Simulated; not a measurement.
Crystal: EuZn2P2.

```xyz
5
Lattice="4.0642 0.0000 0.0000 -2.0321 3.5197 0.0000 0.0000 0.0000 6.9107" Properties=species:S:1:pos:R:3 pbc="T T T"
Eu    0.0000    0.0000    0.0000
Zn    0.0000    2.3465    4.3818
Zn    2.0321    1.1732    2.5289
P     0.0000    2.3465    1.8675
P     2.0321    1.1732    5.0432
```

The cell is a database's computed one.

Base run:

| Quantity | Value |
| --- | --- |
| Program | unnamed code |
| Functional | PBEsol |
| Potentials or basis | built-in PAW |
| Cutoff | 420 eV (not typed: the program's choice for these potentials) |
| k mesh | 8 × 8 × 4 |
| Occupations | fermi-dirac, width 0.05 eV |
| Spin | collinear spin, ferromagnetic start |
| Starting moments | [7.0, 0.0, 0.0, 0.0, 0.0] μB |
| Hubbard terms | Eu f U = 2 eV |

Its results: band gap on the k mesh none (metal or under the smearing width); pressure -2.5 GPa; net moment 7.00 μB per cell; site moments Eu +6.79; Zn -0.00; P -0.03 μB; largest force 0.091 eV/Å.

Q: The run is repeated on the same cell with these changes: hubbard terms from Eu f U = 2 eV to Eu f U = 8 eV. What comes out?

A: Band gap on the k mesh 0.22 eV, indirect (least direct gap 0.61 eV); pressure -1.4 GPa; net moment 7.00 μB per cell; site moments Eu +6.87; Zn -0.01; P -0.03 μB; largest force 0.050 eV/Å.

Caveats: the magnetic or orbital state may not be the lowest; spin-orbit coupling is left out, which moves the levels of the heavy elements; a cell with one magnetic atom can't hold antiferromagnetic order, which such compounds often take; the PAW data sets come from PBE, with cores solved anew for the run's functional, which leaves a small shift of forces and pressure.

Timing: of two timed runs behind this (PBEsol+U band structure; inputs of 5 atoms), the shorter needed 36 s of wall time and the longer 42 s, on 2 threads of Arm Neoverse V2. Launch command: `dft run input.yaml --threads 2 --pin off --max-ram 5632MiB --backend cpu --events-out ev --progress --plain --runs-dir out`. The hosts were shared, and the program was a development build.
